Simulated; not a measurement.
Runs of the program on SrFe2As2. It takes space group Fmmm (No. 69, orthorhombic). The conventional cell has a = 5.518 Å, b = 5.578 Å, c = 12.296 Å, α = 90.00°, β = 90.00°, γ = 90.00°. Around Sr (site symmetry mmm) lie 8 As at 3.24 to 3.27 Å and 8 Fe at 3.65 Å. As (site symmetry mm2) is surrounded by 4 Fe at 2.39 Å. Fe (site symmetry 222) is surrounded by 4 As at 2.39 Å.

| task | level | cutoff (eV) | basis error allowed | pressure (GPa) | moment (μB) | largest force (eV/Å) |
| --- | --- | --- | --- | --- | --- | --- |
| band structure | LDA | 307 | 0.002 eV/atom | -10.0 | 0.00 | (a) |
| band structure | PBEsol | 307 | 0.002 eV/atom | -5.6 | 0.00 | 1.03 |
| band structure | r2SCAN | 307 | 0.002 eV/atom | 3.0 | (b) | 0.85 |
| single point | PBEsol | 332 | 0.001 eV/atom | -5.6 | 0.00 | 1.03 |

Alike in all rows: potentials or basis all-electron LAPW, scalar-relativistic; spin collinear, ferromagnetic start; cell as given; k mesh 7 × 7 × 7; smearing fermi-dirac 0.05 eV.

Q: Estimate the missing entries.

A: (a) 1.51; (b) 5.50.

Caveats: forces of over 1 eV/Å show positions far from the minimum, so gaps and moduli don't describe the material at rest (some runs); only a ferromagnetic start was run, and an antiferromagnetic order may lie lower in energy (some runs).

Not every run made on this cell is shown here.

Wall-clock times with 5 atoms in the input: r2SCAN band structure, 4.8 min; PBEsol single point, 10 min; LDA band structure, 18 min; PBEsol band structure, 25 min. They ran on 4 threads of Intel Xeon Platinum 8488C (Sapphire Rapids) or Intel Xeon at 2.5 GHz (Skylake/Cascade Lake). This isn't a like-for-like benchmark. The hosts were shared, so the times are rough. The program was a development build.
